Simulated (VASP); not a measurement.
This VASP 6.6.1 run on HgSe needs a look.

INCAR

```
PREC = Accurate
ENCUT = 520
EDIFF = 1E-6
ISMEAR = -1
SIGMA = 0.05
LREAL = F
LASPH = T
NELM = 84
ALGO = Normal
ISIF = 2
LWAVE = F
LCHARG = T
GGA = PE
LELF = T
LVHAR = T
NBANDS = 16
NELECT = 14.0
```

The input KPOINTS:

```
Automatic mesh
0
Gamma
  8 8 8
```

Contents of POSCAR:

```
HgSe
1.0
    0.0000000000      2.9046120000      2.7884275200
    2.9046120000      0.0000000000      2.7884275200
    2.9046120000      2.9046120000      0.0000000000
Hg Se
1 1
Direct
    0.0000000000      0.0000000000      0.0000000000
    0.5000000000      0.5000000000      0.5000000000
```

Potentials or basis: VASP PAW PBE potentials, release 64 (Hg, Se).

Command:

```bash
$ cat potpaw_PBE.64/Hg/POTCAR potpaw_PBE.64/Se/POTCAR > POTCAR
$ mpirun -np 1 vasp_std > vasp.out
```

OUTCAR:

```text
PREC = Accurate
   ENCUT = 520
   EDIFF = 1E-6
   ISMEAR = -1
   LREAL = F
   LASPH = T
   NELM = 84
   ISIF = 2
   GGA = PE
   NELECT = 14.0

 ion  position               nearest neighbor table
   1  0.000  0.000  0.000-   2 2.79   2 2.79   2 2.90   2 2.90   2 2.90   2 2.90
   2  0.500  0.500  0.500-   1 2.79   1 2.79   1 2.90   1 2.90   1 2.90   1 2.90

  LATTYP: Found a body centered tetragonal cell.
 ALAT       =     4.1077416838
 C/A-ratio  =     1.3576450199

  Lattice vectors:
[... 192 lines left out ...]

  FORCE on cell =-STRESS in cart. coord.  units (eV):
  Direction    XX          YY          ZZ          XY          YZ          ZX
  --------------------------------------------------------------------------------------
  -------------------------------------------------------------------------------------
  Total      -35.1526794    -35.1526794    -34.4093454      0.0000000      0.0000000      0.0000000
  in kB    -1197.0255099  -1197.0255099  -1171.7133632      0.0000000      0.0000000      0.0000000
  external PRESSURE =   -1188.5881277 kB  Pullay stress =       0.0000000 kB

 VOLUME and BASIS-vectors are now :
 -----------------------------------------------------------------------------
  energy-cutoff  :      520.00
  volume of cell :       47.05
      direct lattice vectors                 reciprocal lattice vectors
     0.000000000  2.904612000  2.788427520    -0.172140031  0.172140031  0.179312532
     2.904612000  0.000000000  2.788427520     0.172140031 -0.172140031  0.179312532
     2.904612000  2.904612000  0.000000000     0.172140031  0.172140031 -0.179312532

 POSITION                                       TOTAL-FORCE (eV/Angst)
 -----------------------------------------------------------------------------------
      0.00000      0.00000      0.00000        -0.000000      0.000000      0.000000
      2.90461      2.90461      2.78843         0.000000     -0.000000      0.000000
 -----------------------------------------------------------------------------------
    total drift:                               -0.000000      0.000000      0.000000

  FREE ENERGIE OF THE ION-ELECTRON SYSTEM (eV)
  ---------------------------------------------------
  free  energy   TOTEN  =        -8.2368483601 eV

  energy  without entropy=       -8.2315725036  energy(sigma->0) =       -8.23421043
```

On the terminal:

```text
POSCAR found type information on POSCAR HgSe
 POSCAR found :  2 types and       2 ions
 scaLAPACK will be used
 LDA part: xc-table for (Slater+PW92), standard interpolation
 POSCAR, INCAR and KPOINTS ok, starting setup
 FFT: planning ... GRIDC
 FFT: planning ... GRID_SOFT
 FFT: planning ... GRID
 WAVECAR not read
 entering main loop
 the old and the new charge density differ
 old charge density:    18.00000 new   14.00000
    0.860E+00
```

Problem. What happened, and what is wrong with the input?

Solution. Self-consistency was reached. The input holds a flaw that was put in on purpose: wrong number of electrons (NELECT = 14). The program doesn't stop on it, so the numbers can't be trusted though the run ends normally.

Time and hardware: the PBE single point behind this (2 atoms in its input) took 75 s of wall time on one MPI rank of Intel Xeon Platinum 8175M (Skylake/Cascade Lake). The host was shared, so the time is rough.
